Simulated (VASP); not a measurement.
# Density of states: energy points (NEDOS) in 9 materials

VASP 6.6.1, density of states. Wanted: density of states by 0.5 eV bins within 8 %; centre of the states within 12 eV below the valence top within 0.03 eV; states at the Fermi level within 8 %.

How a row was found: one setting at a time is tightened, the rest of the input stays as it is, and the loosest value from which all tighter runs agree with the tightest within half of the tolerance is taken.

| Material | Functional | Density of states by 0.5 eV bins: energy points (NEDOS) | Centre of the states within 12 eV below the valence top: energy points (NEDOS) | States at the Fermi level: energy points (NEDOS) |
|---|---|---|---|---|
| Rb (Im-3m) | LDA | ≤ 301 | 1001 | ≤ 301 |
| Ta (Fm-3m) | PBE | ≤ 301 | 501 | ≤ 301 |
| Pr (P6_3/mmc) | RPBE | 2001 | 2001 | > 2001 |
| Cd (P6_3/mmc) | PBE | ≤ 301 | 1001 | ≤ 301 |
| Mg (Fm-3m) | AM05 | ≤ 301 | 1001 | ≤ 301 |
| Mn₃Sn (Fm-3m) | PBEsol | 1001 | 1001 | 1001 |
| Al (Fm-3m) | r2SCAN | ≤ 301 | 501 | ≤ 301 |
| PdIn (Pm-3m) | PBEsol | 501 | ≤ 301 | ≤ 301 |
| Pb (Fm-3m) | LDA | ≤ 301 | 1001 | ≤ 301 |

A ≤ means that even the loosest run tried was enough; a > means that the value before the tightest run was still off, so the need isn't settled.

In 6 of the 9 materials the centre of the states within 12 eV below the valence top asks for a tighter value than the density of states by 0.5 eV bins, in 1 it is the other way round, and in 2 both need the same.

Timing: 9 timed runs behind this took 4.3 to 60 min of wall time each (median 9.3 min), on 1 to 8 MPI ranks of various AMD EPYC and Intel Xeon processors. Among them: LDA relaxation (2 runs), 4.3 to 6.1 min each on one MPI rank; PBE relaxation (2 runs), 5.2 to 60 min each on one MPI rank. Launch command of the longest: `mpirun -np 1 vasp_std > vasp.out`. The times give a sense of scale, and aren't a controlled comparison. The hosts were shared with other jobs.
